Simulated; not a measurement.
Ca3WO6: do the settings matter for the field gradients?

This input was run with an electronic-structure code:

```yaml
crystal:
  lattice:
    - [5.55175, 0.0, 0.0]
    - [0.0, 5.81004, 0.0]
    - [-5.5249895465, 0.0, 8.0065552792]
  atoms:
    - { symbol: Ca, position: [0.22944, 0.44313, 0.74424] }
    - { symbol: Ca, position: [0.77056, 0.94313, 0.75576] }
    - { symbol: Ca, position: [0.77056, 0.55687, 0.25576] }
    - { symbol: Ca, position: [0.22944, 0.05687, 0.24424] }
    - { symbol: Ca, position: [0.0, 0.5, 0.0] }
    - { symbol: Ca, position: [0.0, 0.0, 0.5] }
    - { symbol: W, position: [0.5, 0.0, 0.0] }
    - { symbol: W, position: [0.5, 0.5, 0.5] }
    - { symbol: O, position: [0.26413, 0.72485, 0.93062] }
    - { symbol: O, position: [0.73587, 0.22485, 0.56938] }
    - { symbol: O, position: [0.73587, 0.27515, 0.06938] }
    - { symbol: O, position: [0.26413, 0.77515, 0.43062] }
    - { symbol: O, position: [0.16755, 0.17554, 0.9505] }
    - { symbol: O, position: [0.83245, 0.67554, 0.5495] }
    - { symbol: O, position: [0.83245, 0.82446, 0.0495] }
    - { symbol: O, position: [0.16755, 0.32446, 0.4505] }
    - { symbol: O, position: [0.38703, 0.05258, 0.77463] }
    - { symbol: O, position: [0.61297, 0.55258, 0.72537] }
    - { symbol: O, position: [0.61297, 0.94742, 0.22537] }
    - { symbol: O, position: [0.38703, 0.44742, 0.27463] }
kpoints:
  mp_grid: { grid: [5, 4, 3] }
scf:
  occupations: { method: fermi_dirac, width: 0.02 }
  mixing: { preconditioner: kerker_dos }
hamiltonian:
  xc: rpbe
  pseudopotentials: { kind: paw }
output:
  forces: true
  stress: true
  populations: true
  efg:
    quadrupole_moments_barn: { Ca: -0.0408, O: -0.02558 }
    contact_densities: true
```

It converged. Of its output the block on the nuclei alone is shown, without the SCF iterations, energies, forces and stress (one atom of each set):

```
--- PAW observables at the nuclei: V_zz in 10²¹ V/m², potentials from the cell's mean, atoms counted from 1 ---
  atom   1  Ca V_zz =    -2.657981   η = 0.6077   by run symmetry: allowed   C_q = +2.6222 MHz
            electrostatic potential = -2217.609109 V   contact ρ = 41283.895203 e/Å³
  atom   5  Ca V_zz =    -1.574062   η = 0.7071   by run symmetry: allowed   C_q = +1.5529 MHz
            electrostatic potential = -2218.611818 V   contact ρ = 41284.907647 e/Å³
  atom   7  W  V_zz =    -4.962335   η = 0.8017   by run symmetry: allowed
            electrostatic potential = -14801.659084 V   contact ρ = 8827442.281401 e/Å³
  atom   9  O  V_zz =    -1.429671   η = 0.1109   by run symmetry: allowed   C_q = +0.8843 MHz
            electrostatic potential = -625.444776 V   contact ρ = 2161.307462 e/Å³
  atom  13  O  V_zz =    +1.109230   η = 0.7434   by run symmetry: allowed   C_q = -0.6861 MHz
            electrostatic potential = -625.369389 V   contact ρ = 2161.380748 e/Å³
  atom  17  O  V_zz =    -1.011651   η = 0.9275   by run symmetry: allowed   C_q = +0.6257 MHz
            electrostatic potential = -625.483022 V   contact ρ = 2161.198390 e/Å³
```

Problem. Can these gradients be trusted, and how do they compare with a run on standard settings?

Solution. As results of these settings, within the limits told below. Against the standard input the change is `hamiltonian.xc`: pbe → rpbe; `scf.mixing.preconditioner`: not typed → kerker_dos. A site carries the number of its first atom; V_zz in 10²¹ V/m².

| site | V_zz standard | η standard | V_zz here | η here |
| --- | --- | --- | --- | --- |
| Ca1 | -2.68 | 0.61 | -2.66 | 0.61 |
| Ca5 | -1.58 | 0.71 | -1.57 | 0.71 |
| W | -4.97 | 0.79 | -4.96 | 0.80 |
| O9 | -1.39 | 0.06 | -1.43 | 0.11 |
| O13 | 1.22 | 0.58 | 1.11 | 0.74 |
| O17 | -0.92 | 0.88 | -1.01 | 0.93 |

The largest change of V_zz is on O13, from 1.22 to 1.11. In per cent, |V_zz| changes by -1 to 0 on Ca, 0 on W, -9 to +10 on O (all sites that start above 0.5). Where |V_zz| stays above 0.1, η moves most on O13, from 0.58 to 0.74. Its pressure is 8 GPa, against 4 GPa in the reference run. SCF iterations: 8 and 8.

On the reference run: The largest force is 0.5 eV/Å, so the atoms aren't at the calculated equilibrium and relaxing them would move these values. Without spin–orbit coupling the gradients at and beside W can be off by some per cent, at some sites by more.

Timing: of two timed runs behind this (inputs of 20 atoms), the shorter took 29 s of wall time and the longer 30 s, on one thread of Intel Xeon 6975P-C (Granite Rapids). Launch command: `dft run input.yaml --threads 1 --pin off --max-ram 3072MiB --backend cpu --events-out ev --progress --plain --runs-dir out`. The hosts were shared, and the program was a development build.
